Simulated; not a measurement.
The system is SiTe2.

```xyz
3
Lattice="3.8005 0.0000 0.0000 -1.9002 3.2913 0.0000 0.0000 0.0000 7.0791" Properties=species:S:1:pos:R:3 pbc="T T T"
Te    1.9002    1.0971    1.6041
Te    0.0000    2.1942    5.4750
Si    0.0000    0.0000    0.0000
```

The cell comes from a database or a generator and needn't be the stable form of this composition.

```yaml
Program: an electronic-structure code
Task: relaxation of cell and atoms
Functional: BLYP
Dispersion: D3(BJ)
Potentials_or_basis: built-in PAW
Cutoff: "420 eV (not typed: the program's choice for these potentials)"
k_mesh: 8 × 8 × 4
Occupations: fermi-dirac, width 0.05 eV
Spin: no spin polarisation
```

At the start: volume 29.52 Å³/atom.

Task: How do energy, volume and symmetry change on relaxing?

Result: It ends after 7 steps and the volume is 26.51 Å³/atom (-10.2 %); space group P-3m1 (No. 164, to 0.05 Å).

Step by step:
| step | energy change (eV) | largest force (eV/Å) | volume (Å³) |
| --- | --- | --- | --- |
| 1 | 0.0000 | 0.5255 | 88.55 |
| 2 | -0.0059 | 0.5878 | 82.56 |
| 3 | -0.1036 | 0.1752 | 81.23 |
| 4 | -0.1168 | 0.0376 | 79.94 |
| 5 | -0.1173 | 0.0062 | 79.39 |
| 6 | -0.1173 | 0.0000 | 79.52 |
| 7 | -0.1162 | 0.0002 | 79.52 |

Final structure:
```
CELL_PARAMETERS angstrom
3.78820 0.00000 0.00000
-1.89410 3.28068 0.00000
0.00000 0.00000 6.39844
ATOMIC_POSITIONS crystal
Te 0.66667 0.33333 0.25678
Te 0.33333 0.66667 0.74322
Si 0.00000 0.00000 0.00000
```

Caveat: the plane-wave basis is chosen anew once the cell has moved, so the energies of steps on either side of that aren't comparable; the PAW data sets come from PBE, with cores solved anew for the run's functional, which leaves a small shift of forces and pressure.

Run time: the BLYP+D3(BJ) cell relaxation behind this (3 atoms in its input) took 51 s (wall time) on 2 threads of Intel Xeon at 2.5 GHz (Skylake/Cascade Lake), with a peak memory of 0.42 GiB. Launch command: `dft run input.yaml --threads 2 --pin off --max-ram 5632MiB --backend cpu --events-out ev --progress --plain --runs-dir out`. The host was shared, and the program was a development build.
